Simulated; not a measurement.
## Stiffness of compounds in space group F-43m

The calculation used DFT, PBE, all-electron LAPW, scalar-relativistic.

All compounds have space group F-43m with 2 atoms in the primitive cell. V0, B0 and B0′ come from third-order Birch–Murnaghan fits to pressures at five volumes, with shape and internal coordinates held; prototypes and MP cells needn't be known phases. Spin-polarised runs start from parallel moments; other orders may lie lower.

Where a row has no spin, whether a magnetic state lies lower isn't shown here.

Semilocal functionals without a Hubbard term describe localised f shells poorly; where the shell is localised, the real material differs.

No spin–orbit coupling, which matters for the heavy atoms here.

PRu: Ru 4a (0.000 0.000 0.000), P 4d (0.250 0.250 0.750); zincblende type, relaxed by us; 13×13×13 mesh, smearing 0.05 eV; no spin
SnS: Sn 4a (0.000 0.000 0.000), S 4d (0.250 0.250 0.750); zincblende type, relaxed by us; 10×10×10 mesh, smearing 0.08 eV; no spin
GaAs: Ga 4a (0.000 0.000 0.000), As 4c (0.250 0.250 0.250); COD 9008845, reported; 11×11×11 mesh, smearing 0.05 eV; no spin
InF: In 4a (0.000 0.000 0.000), F 4d (0.250 0.250 0.750); zincblende type, relaxed by us; 13×13×13 mesh, smearing 0.05 eV; no spin
ZrSi: Zr 4a (0.000 0.000 0.000), Si 4d (0.250 0.250 0.750); zincblende type, relaxed by us; 10×10×10 mesh, smearing 0.03 eV; no spin
EuS: Eu 4a (0.000 0.000 0.000), S 4d (0.250 0.250 0.750); zincblende type, relaxed by us; 9×9×9 mesh, smearing 0.05 eV; polarised, ending at 7.0 μB

| compound | V0 (Å³/atom) | B0 (GPa) | B0′ | cell moment (μB) |
| --- | --- | --- | --- | --- |
| PRu | 17.69 | 155 | 4.5 | – |
| SnS | ? | 35 | 3.5 | – |
| GaAs | ? | 61 | 4.7 | – |
| InF | 27.13 | ? | 4.4 | – |
| ZrSi | 28.17 | 60 | 3.2 | – |
| EuS | 34.48 | 34 | 4.0 | 7.0 |

Problem. Fill in "V0 (Å³/atom)" for the row "SnS".

Solution. 34.72.

Problem. What belongs in the row "InF", column "B0 (GPa)"?

Solution. 22.

Problem. Give the missing entry: row "GaAs", column "V0 (Å³/atom)".

Solution. 23.71.

Time and hardware: 37 timed runs behind this (inputs of 2 atoms) took 18 to 98 s of wall time each (median 30 s), on one thread of Arm Neoverse V1 or Intel Xeon 6975P-C (Granite Rapids), where recorded. Launch command of the longest: `dft run input.yaml --threads 1 --pin off --max-ram 3072MiB --backend cpu --events-out ev --progress --plain --runs-dir out`. Some hosts were shared, and the program was a development build.
